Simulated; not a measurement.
## NaYF₄: a ladder of calculations

Cell of run 1: a Materials Project structure (computed, not necessarily an observed phase), atoms as given.

Space group P-6 (No. 174); a = 5.9646, c = 6.9758 Å, γ = 120.00°.

| site | Wyckoff | site symmetry | x | y | z |
| --- | --- | --- | --- | --- | --- |
| Na1 | 2g | 3.. | 0.0000 | 0.0000 | 0.7850 |
| Na3 | 1c | -6.. | 0.3333 | 0.6667 | 0.0000 |
| Y4 | 2i | 3.. | 0.6667 | 0.3333 | 0.2461 |
| Y6 | 1d | -6.. | 0.3333 | 0.6667 | 0.5000 |
| F7 | 3k | m.. | 0.9112 | 0.3017 | 0.5000 |
| F8 | 3j | m.. | 0.8942 | 0.2754 | 0.0000 |
| F11 | 6l | 1 | 0.0753 | 0.6766 | 0.2627 |

One atom of each set is listed.

All runs are DFT with the program (plane waves and PAW, scalar-relativistic unless spin–orbit coupling is named, Γ-centred meshes, Fermi–Dirac smearing where given) in this cell.

Run 1: PBE, atoms as given; 420 eV, 4×4×3 k-points, smearing 0.02 eV.
Run 2: r2SCAN, atoms as given; 500 eV, 4×4×3 k-points, smearing 0.02 eV.
Run 3: PBE with spin–orbit coupling, atoms as given; 420 eV, 4×4×3 k-points, smearing 0.02 eV.

Task: What does each run give, and what moves the gradients most?

Result: 

```csv
run,Y4 V_zz (η),Y6 V_zz (η),F7 V_zz (η),F8 V_zz (η),F11 V_zz (η)
1,-0.19 (0.00),-4.86 (0.00),-3.13 (0.38),-4.36 (0.02),3.18 (0.54)
2,-0.090 (0.00),-5.07 (0.00),-3.06 (0.37),-4.26 (0.02),3.03 (0.50)
3,-0.19 (0.00),-4.87 (0.00),-3.13 (0.38),-4.36 (0.02),3.18 (0.54)
```

V_zz in 10²¹ V/m²; 5 of the 7 sets of like atoms are followed. Against run 1, the gradient tensors on these sites move by at most 0.21 in run 2 (Y6), 0.00 in run 3. Taken one at a time, the functional (r2SCAN with its higher cutoff) moves the tensors on these sites by up to 0.21 (largest principal value of the change, on Y6), spin–orbit coupling by 0.00.

Timing: 3 timed runs behind this (inputs of 18 atoms) needed 22 s to 2.6 min of wall time each, on one thread of Intel Xeon Platinum 8488C (Sapphire Rapids). Launch command: `dft run input.yaml --threads 1 --pin off --max-ram 2560MiB --backend cpu --events-out ev --progress --plain --runs-dir out`. The hosts were shared, so the times are rough. The program was a development build.
